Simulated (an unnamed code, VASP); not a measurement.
One calculation of TiB, two programs

```
Ti B
1.0
     0.00000    2.03797    2.03797
     2.03797    0.00000    2.03797
     2.03797    2.03797    0.00000
Ti B
1 1
Direct
  0.75000 0.75000 0.75000
  0.00000 0.00000 0.00000
```

Change from the starting cell: strain -0.030 along x and y, -0.030 along z, atoms carried along.

Alike in both runs: task single point; functional PBE; k mesh 20 × 20 × 20; occupations gaussian, width 0.15 eV; no spin polarisation.

|  | VASP | unnamed code |
| --- | --- | --- |
| version | VASP 6.6.1 | unnamed code |
| potentials or method | VASP PAW PBE potentials, release 64 (Ti_sv, B) | scalar-relativistic, plane waves, PAW |
| plane-wave cutoff (eV) | 520 | 420 |
| valence electrons in the cell | 15 | 15 |

|  | VASP | unnamed code | unnamed code less VASP |
| --- | --- | --- | --- |
| gap on the k mesh at the Fermi level (eV) | none | none | - |
| pressure (GPa) | 164.1 | 164.9 | +0.75 |

A gap of «none» marks a metal or a gap that the smearing closes. The functional is the same, so the differences come from potentials, cutoffs and numerics.

Caveats: the cell as given lies far from equilibrium; so large a pressure means that the cell lies far from this level's equilibrium, or that cutoff or potentials fall short (VASP).
